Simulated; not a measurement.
A run of the program:

File input.yaml:

```yaml
crystal:
  lattice:
    - [3.184, 0.0, 0.0]
    - [0.0, 3.184, 0.0]
    - [0.0, 0.0, 3.184]
  atoms:
    - { symbol: Ru, position: [0.5, 0.5, 0.5] }
    - { symbol: Nb, position: [0.0, 0.0, 0.0] }
hamiltonian:
  xc: lda
  pseudopotentials: { kind: paw }
kpoints:
  mp_grid: { grid: [8, 8, 8] }
  band_path:
    path:
      - [[0.0, 0.0, 0.0], [0.0, 0.5, 0.0], [0.5, 0.5, 0.0], [0.0, 0.0, 0.0], [0.5, 0.5, 0.5], [0.0, 0.5, 0.0]]
      - [[0.5, 0.5, 0.0], [0.5, 0.5, 0.5]]
    npoints: 14
scf:
  occupations: { method: fermi_dirac, width: 0.05 }
  n_extra_bands: 6
output:
  forces: true
  stress: true
  eigenvalues: true
  fatbands: true
```

Potentials or basis: built-in PAW.

Run with:

```sh
$ dft run input.yaml --threads 2 --pin off --max-ram 5632MiB --backend cpu --events-out ev --progress --plain --runs-dir out
```

Hardware: 2 threads of Arm Neoverse V1, with other jobs on the host.

Estimate the wall time of this run.

It took 2 s on 2 threads of Arm Neoverse V1 (shared host), peak memory 0.29 GiB. Counts: scf iterations 6, plane waves 619, k points 35, bands 21.
